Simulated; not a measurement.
**ZnF2 with sulfur replacing F: field gradients at two levels of theory**

Cell: a supercell of ZnF2 (space group Pbcn) built from a Materials Project structure (computed, not necessarily an observed phase), with the ions relaxed around the defect (PBE).

```yaml
crystal:
  lattice:
    - [0.00000, 5.65624, 5.14289]
    - [4.68135, 0.00000, 5.14289]
    - [4.68135, 5.65624, 0.00000]
  atoms:
    - { symbol: Zn, position: [0.45755, 0.29222, 0.21148] }
    - { symbol: Zn, position: [0.95996, 0.78041, 0.71216] }
    - { symbol: Zn, position: [0.53684, 0.71144, 0.28831] }
    - { symbol: Zn, position: [0.04741, 0.21236, 0.81821] }
    - { symbol: Zn, position: [0.04307, 0.21189, 0.27866] }
    - { symbol: Zn, position: [0.53842, 0.70627, 0.79344] }
    - { symbol: Zn, position: [0.47493, 0.28989, 0.68798] }
    - { symbol: Zn, position: [0.95317, 0.78853, 0.21110] }
    - { symbol: S, position: [0.93706, 0.13145, 0.65052] }
    - { symbol: F, position: [0.47713, 0.60028, 0.12704] }
    - { symbol: F, position: [0.78399, 0.12928, 0.12648] }
    - { symbol: F, position: [0.29500, 0.62726, 0.60295] }
    - { symbol: F, position: [0.35392, 0.22495, 0.54168] }
    - { symbol: F, position: [0.85110, 0.71365, 0.04954] }
    - { symbol: F, position: [0.38559, 0.04023, 0.22494] }
    - { symbol: F, position: [0.87972, 0.54724, 0.73088] }
    - { symbol: F, position: [0.13479, 0.46472, 0.25056] }
    - { symbol: F, position: [0.59761, 0.96030, 0.78388] }
    - { symbol: F, position: [0.15547, 0.28932, 0.95453] }
    - { symbol: F, position: [0.64675, 0.76354, 0.46497] }
    - { symbol: F, position: [0.70527, 0.37325, 0.37263] }
    - { symbol: F, position: [0.21021, 0.86560, 0.90309] }
    - { symbol: F, position: [0.53493, 0.38909, 0.86094] }
    - { symbol: F, position: [0.04011, 0.88684, 0.35404] }
```

Sites (sets of like atoms) are named by element and the number of their first atom in this list.

First run. The numbers come from a DFT calculation (PBE, plane waves and PAW, scalar-relativistic, collinear spin, 420 eV cutoff, Γ-centred 3×3×3 k-points, Fermi–Dirac smearing 0.01 eV). Start moments as typed (μB): 1 on each S, none on the rest.

| site | atom | V_zz (10²¹ V/m²) | η | m (μB) |
| --- | --- | --- | --- | --- |
| Zn1 | 1 | 1.35 | 0.96 | 0.00 |
| Zn2 | 2 | -5.74 | 0.32 | 0.02 |
| Zn4 | 4 | -5.53 | 0.38 | 0.01 |
| Zn5 | 5 | -5.16 | 0.15 | 0.01 |
| Zn6 | 6 | -1.40 | 0.22 | 0.00 |
| S | 9 | 22.6 | 0.19 | 0.44 |
| F10 | 10 | -8.99 | 0.55 | 0.00 |
| F12 | 12 | -8.31 | 0.56 | 0.01 |
| F13 | 13 | -8.18 | 0.74 | 0.01 |
| F16 | 16 | -8.15 | 0.26 | 0.00 |
| F18 | 18 | 8.55 | 0.76 | 0.01 |
| F20 | 20 | -8.44 | 0.66 | 0.00 |
| F23 | 23 | 5.75 | 0.80 | 0.08 |
| F24 | 24 | -7.77 | 0.62 | 0.01 |

Second run. The same atoms and settings, except that the functional is r2SCAN and the cutoff is 500 eV.

(1) Given the first result, estimate the second.

Answers

(1) 

```
site  atom   V_zz     η  change of V_zz  m (μB)
 Zn1     1  -1.34  1.00               –    0.00
 Zn2     2  -6.03  0.30           -0.29    0.01
 Zn4     4  -5.83  0.37           -0.30    0.01
 Zn5     5  -5.43  0.14           -0.27    0.01
 Zn6     6  -1.36  0.29           +0.04    0.00
   S     9   24.1  0.16           +1.53    0.47
 F10    10  -8.49  0.55           +0.50    0.00
 F12    12  -7.80  0.55           +0.51    0.01
 F13    13  -7.65  0.75           +0.53    0.01
 F16    16  -7.64  0.23           +0.51    0.00
 F18    18   8.03  0.74           -0.52    0.01
 F20    20  -7.89  0.65           +0.55    0.00
 F23    23   5.60  0.90           -0.15    0.07
 F24    24  -7.27  0.58           +0.50    0.01
```

The largest change of V_zz along a kept axis is on S, from 22.6 to 24.1. In per cent, |V_zz| changes by -3 to +6 on Zn, +7 on S, -7 to -3 on F (all sites that start above 0.5, bar those whose gradient vanishes or changes sign or whose main axis turns by over 40°). On Zn1 the largest principal value lies along another axis in the second run, so the two V_zz can't be compared directly. The table leaves out 10 of the 24 sites, with |V_zz| up to 8.71; their tensors move by 0.49 at most along any direction. The statements above cover all sites.

The defect repeats with the cell of 24 atoms, so it feels its images: sites between two images don't show the values beside a lone defect, and zeros or small values of η there can come from the images' arrangement. F and Zn carry a gradient in the pure host already, so the values there aren't the defect's effect alone.
For the first run: The cell keeps the host's lattice, where the PBE pressure is 11 GPa.
For the second run: The program didn't check the stability of this electronic state in full, so a lower one may lie near. With these PAW files V_zz is typically within 2 to 3 % of all-electron values, but misses above 10 % occur on Zn.

Of two timed runs behind this (inputs of 24 atoms), the shorter took 4.4 min of wall time and the longer 6.8 min, on 4 threads of Arm Neoverse N1. Launch command: `dft run input.yaml --threads 4 --pin off --max-ram 8192MiB --backend cpu --events-out ev --progress --plain --runs-dir out`. The machines were shared with other jobs. The program was a development build.
